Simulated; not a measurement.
# Field gradients of LuPO4 from run to run

Cell of run 1: a COD entry.

```cif
data_LuPO4
_symmetry_space_group_name_H-M 'I4_1/amd:1'
_symmetry_Int_Tables_number 141
_cell_length_a 6.7914
_cell_length_b 6.7914
_cell_length_c 5.9585
_cell_angle_alpha 90.000
_cell_angle_beta 90.000
_cell_angle_gamma 90.000
loop_
_atom_site_label
_atom_site_type_symbol
_atom_site_symmetry_multiplicity
_atom_site_Wyckoff_symbol
_atom_site_fract_x
_atom_site_fract_y
_atom_site_fract_z
Lu Lu 4 a 0.0000 0.5000 0.2500
P P 4 b 0.0000 0.0000 0.5000
O O 16 h 0.0000 0.1775 0.3410
```

One atom of each set is listed; the run and its k-mesh use a cell of 12 atoms with edges of 5.65, 5.65, 5.65 Å.

Relaxed positions (PBE, cell held):

Lu (0.0000, 0.5000, 0.2500)
P (0.0000, 0.0000, 0.5000)
O (0.0000, 0.1776, 0.3371)

All runs are DFT with the program (plane waves and PAW, scalar-relativistic unless spin–orbit coupling is named, Γ-centred meshes, Fermi–Dirac smearing where given) in this cell.

Run 1: PBE, atoms as given; 420 eV, 6×6×6 k-points, smearing 0.02 eV.
Run 2: PBE, atoms relaxed; 420 eV, 6×6×6 k-points, smearing 0.02 eV.
Run 3: r2SCAN, at the relaxed atoms; 500 eV, 6×6×6 k-points, smearing 0.02 eV.

| run | Lu V_zz (η) | P V_zz (η) | O V_zz (η) |
| --- | --- | --- | --- |
| 1 | -1.99 (0.00) | -0.41 (0.00) | 8.79 (0.27) |
| 2 | -2.92 (0.00) | -0.61 (0.00) | 9.21 (0.21) |
| 3 | ? | ? | ? |

V_zz in 10²¹ V/m².

Problem. Estimate the row of run 3.

Solution. Lu: -2.31 (0.00); P: -0.80 (0.00); O: 9.37 (0.18). It lies nearest to run 2, from whose tensors on these sites it differs by 0.62 at most (largest principal value of the difference, on Lu). Taken one at a time, the positions of the atoms (as given or relaxed) move the tensors on these sites by up to 0.94 (largest principal value of the change, on Lu), the functional (r2SCAN with its higher cutoff) by 0.62 (Lu).

Without spin–orbit coupling the gradients at and beside Lu can be off by some per cent, at some sites by more. In runs 1, 3 the atoms aren't at the calculated equilibrium (largest force 0.87, 0.48 eV/Å). The cell isn't the equilibrium one in runs 1, 2 (calculated pressure 7, 5 GPa), and the entry's cell may itself be off.

Timing: 3 timed runs behind this (inputs of 12 atoms) took 25 to 55 s of wall time each, on one thread of Arm Neoverse V2. Launch command: `dft run input.yaml --threads 1 --pin off --max-ram 2560MiB --backend cpu --events-out ev --progress --plain --runs-dir out`. The hosts were shared, and the program was a development build.
